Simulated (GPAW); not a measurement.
Write an ASE script for GPAW 26.7.0 that does the following.

```yaml
Task: relaxation of cell and atoms
Functional: PBEsol
Potentials_or_basis: PAW data sets generated in the run's folder for this functional
Cutoff: 600 eV
Basis: pw
k_mesh: 7 × 7 × 4
Occupations: fermi-dirac, width 0.05 eV
Spin: no spin polarisation
Target_pressure: 2 GPa
Maxiter: 150
Optimizer: BFGS
Fmax: 0.02 eV/Å
Max_steps: 60
Target_pressure: 2 GPa
Convergence: density=1e-05 forces=0.0001
```

Crystal: Hf.

```xyz
2
Lattice="3.1967 0.0000 0.0000 -1.5983 2.7684 0.0000 0.0000 0.0000 5.0578" Properties=species:S:1:pos:R:3 pbc="T T T"
Hf    1.5984    0.9228    3.7934
Hf    0.0000    1.8456    1.2645
```

The input as run:

run.py

```python
from ase import Atoms
from ase.filters import FrechetCellFilter
from ase.io import write
from ase.optimize import BFGS
from ase.units import GPa
from gpaw import GPAW, PW, setup_paths

setup_paths.insert(0, '.')

atoms = Atoms(['Hf', 'Hf'],
              cell=[[3.1967, 0.0, 0.0],
                    [-1.59835, 2.7684234083, 0.0],
                    [0.0, 0.0, 5.0578]],
              scaled_positions=[[0.6666666667, 0.3333333333, 0.75],
                                [0.3333333333, 0.6666666667, 0.25]],
              pbc=True)

calc = GPAW(mode=PW(600),
            xc='PBEsol',
            kpts={'size': (7, 7, 4), 'gamma': True},
            occupations={'name': 'fermi-dirac', 'width': 0.05},
            nbands=24,
            convergence={'density': 1e-05, 'forces': 0.0001},
            maxiter=150,
            txt='gpaw.txt')
atoms.calc = calc
opt = BFGS(FrechetCellFilter(atoms, scalar_pressure=2 * GPa), trajectory='relax.traj', logfile='-')
done = opt.run(fmax=0.02, steps=60)
calc.write('gs.gpw')
write('result.traj', atoms)
print('Converged:', done)
print('Cell:', atoms.cell.cellpar().round(4))
print('Volume:', round(atoms.get_volume(), 4))
print(atoms.get_scaled_positions().round(5))
```

Potentials or basis: PAW data sets generated in the run's folder for this functional, pw.

Command:

```console
$ gpaw-setup -f PBEsol Hf
$ OMP_NUM_THREADS=1 python run.py
```

Results of the run:

| Item | Value |
| --- | --- |
| Relaxed volume | 21.41 Å³/atom |
| Relaxed cell | a = 3.139 Å, b = 3.139 Å, c = 5.016 Å, α = 90.00°, β = 90.00°, γ = 120.00° |
| Space group after relaxing (to 0.05 Å) | P6_3/mmc (No. 194) |
| Energy change on relaxing (the enthalpy is what falls) | -4.8 meV/atom |
| Ionic steps | 6 |
| Pressure after relaxing | 1.9 GPa |
| Band gap on the k mesh | none (metal or under the smearing width) |

Caveat: the real-space grid changes only in steps as the cell moves.

Run time: 73 s on 1 thread of Arm Neoverse V2, on a shared host, peak memory 0.25 GiB.
